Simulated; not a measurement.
MoSeS (P3m1) from a database of computed structures, relaxed with r2SCAN+rVV10 in a plane-wave code. Space group P3m1 (No. 156), trigonal; a = 3.236 Å, c = 12.767 Å in the conventional setting, 19.30 Å³ an atom. Mo is surrounded by 6 S at 2.42 Å; Mo is surrounded by 6 Se at 2.51 Å; Se is surrounded by 3 Mo at 2.51 Å; S is surrounded by 3 Mo at 2.42 Å.

The axes x, y and z are those of this cell:
```
Mo Se S
1.0
     3.23647    0.00000    0.00000
    -1.61824    2.80287    0.00000
     0.00000    0.00000   12.76740
Mo Se S
2 2 2
Cartesian
  0.0000 1.8686 0.6470
  1.6182 0.9343 7.0373
  0.0000 1.8686 8.7185
  0.0000 1.8686 5.3561
  1.6182 0.9343 -0.8893
  1.6182 0.9343 2.1833
```

Unstrained: PBE gives an indirect gap of 0.599 eV, from Γ to K; the least direct gap is 0.752 eV at K. The r2SCAN gap is indirect, 0.654 eV (Γ to K), below the direct gap of 0.835 eV at K. The HSE06 gap is indirect, 0.991 eV (Γ to K), below the direct gap of 1.110 eV at K. Meshes: PBE 12×12×2, r2SCAN 12×12×2, HSE06 6×6×2. Strains are changes of length per length. After each strain the atoms were relaxed again with r2SCAN+rVV10 within the symmetry that the strain leaves, so tilts or polar shifts that break it weren't tested; points keep the names that they have in the unstrained zone. Spin-unpolarised throughout; all numbers are computed.

Question: Estimate what uniaxial +4.0 % along z, other directions held does to the gap.

Answer: PBE: the gap goes from 0.599 to 0.736 eV (+0.137 eV); it turns from indirect (Γ → K) to direct (K). r2SCAN: the gap goes from 0.654 to 0.800 eV (+0.146 eV). HSE06: the gap goes from 0.991 to 1.103 eV (+0.112 eV); it turns from indirect (Γ → K) to direct (K).

Question: Estimate what isotropic -0.58 % on every length does to the gap.

Answer: PBE: the gap goes from 0.599 to 0.684 eV (+0.085 eV). r2SCAN: the gap goes from 0.654 to 0.742 eV (+0.088 eV). HSE06: the gap goes from 0.991 to 1.085 eV (+0.094 eV).

Question: Apply uniaxial +2.3 % along y, other directions held. How far does the gap move, against the unstrained cell?

Answer: PBE: the gap goes from 0.599 to 0.397 eV (-0.202 eV); the edges go from Γ → K to Γ → (0.326, 0.336, -0.023). r2SCAN: the gap goes from 0.654 to 0.446 eV (-0.208 eV); the edges go from Γ → K to Γ → (0.326, 0.336, -0.023). HSE06: the gap goes from 0.991 to 0.766 eV (-0.225 eV); the edges go from Γ → K to Γ → (0.326, 0.336, -0.023).

The runs are scalar-relativistic, without spin-orbit coupling.

Where an edge lies off the special points, it is a point of the mesh or the k point where a search put PBE's edge or least direct gap, reused for the other functionals, whose own edges may lie a little apart.

Coordinates of k points refer to the reciprocal vectors of the primitive cell of the runs.

The meshes of the hybrids are coarse, so their gaps aren't converged to the digits shown.

Wall times with 6 atoms in the input: PBE single point (4 runs), 4.6 to 12 s each; r2SCAN single point (4 runs), 11 to 26 s each; HSE06 single point (4 runs), 76 s to 2.2 min each. They ran on 4 threads of Arm Neoverse V2. Launch command: `dft run input.yaml --threads 4 --pin off --max-ram 4608MiB --backend cpu --events-out ev --progress --plain --runs-dir out`. This isn't a like-for-like benchmark. The hosts were shared, so the times are rough. The program was a development build.
